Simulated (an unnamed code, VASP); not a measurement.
## CuNi: VASP beside the unnamed code

INCAR

```
SYSTEM = CuNi
ALGO     = Normal         ! electronic algorithm
EDIFF    = 1E-7           ! SCF threshold, eV
ENCUT    = 520            ! plane-wave cutoff, eV
GGA      = PE             ! functional
ISIF     = 2              ! what is computed and relaxed
ISMEAR   = -1             ! smearing method
ISPIN    = 2              ! spin polarisation
LASPH    = .True.         ! aspherical terms in the spheres
LCHARG   = .False.        ! write CHGCAR
LMAXMIX  = 4              ! l up to which the mixer works
LORBIT   = 11             ! projections on sites
LREAL    = .False.        ! projectors in reciprocal space
LWAVE    = .False.        ! write WAVECAR
MAGMOM   = 0.6 1          ! initial moments
NBANDS   = 22             ! bands
NELM     = 150            ! most SCF steps
PREC     = Accurate       ! precision mode
SIGMA    = 0.05           ! smearing width, eV
```

Contents of KPOINTS:

```
k-points
0
Gamma
  12 12 12
  0 0 0
```

POSCAR

```
CuNi
1.0
    1.2222405999      0.7056609393      4.0164894228
   -1.2222405999      0.7056609393      4.0164894228
    0.0000000000     -1.4113218787      4.0164894228
Cu Ni
1 1
Direct
    0.0000000000      0.0000000000      0.0000000000
    0.5000000000      0.5000000000      0.5000000000
```

Contents of input.yaml:

```yaml
crystal:
  lattice:
    - [1.2222405999, 0.7056609393, 4.0164894228]
    - [-1.2222405999, 0.7056609393, 4.0164894228]
    - [0.0, -1.4113218787, 4.0164894228]
  atoms:
    - { symbol: Cu, position: [0.0, 0.0, 0.0], spin: 0.6 }
    - { symbol: Ni, position: [0.5, 0.5, 0.5], spin: 1.0 }
hamiltonian:
  xc: pbe
  pseudopotentials: { kind: paw }
magnetization:
  spin_polarized: true
kpoints:
  mp_grid: { grid: [12, 12, 12] }
scf:
  occupations: { method: fermi_dirac, width: 0.05 }
output:
  forces: true
  stress: true
  eigenvalues: true
```

Change from the starting cell: volume scaled by 0.96.

Alike in both runs: task single point; functional PBE; k mesh 12 × 12 × 12; occupations fermi-dirac, width 0.05 eV; collinear spin, ferromagnetic start.

```csv
,VASP,unnamed code
version,VASP 6.6.1,unnamed code
potentials or method,"VASP PAW PBE potentials, release 64 (Cu, Ni)",unnamed-code PAW
plane-wave cutoff (eV),520,420
valence electrons in the cell,21,37
```

The unnamed code gave:

| Quantity | Value |
| --- | --- |
| gap on the k mesh at the Fermi level (eV) | none |
| pressure (GPa) | 18.0 |
| largest component of the traceless stress (GPa) | 0.43 |
| net moment per atom (μB) | 0.00 |

Problem. Which values does VASP return?

Solution. gap on the k mesh at the Fermi level (eV): none; pressure (GPa): 18.2; largest component of the traceless stress (GPa): 0.39; net moment per atom (μB): 0.00.

A gap of «none» marks a metal or a gap that the smearing closes. The two sets of potentials don't hold the same shells in valence.

Caveats: the starting moments weren't kept (unnamed code).

Time and hardware:

- unnamed code: 13 s of wall time on 2 threads of an Arm Neoverse V1, started by `dft run input.yaml --threads 2 --pin off --max-ram 5120MiB --backend cpu --events-out ev --progress --plain --runs-dir out`.

Each time is that of a single run on a host shared with other jobs, which can slow it. A run may also have computed things that aren't shown. The unnamed code was a development build.
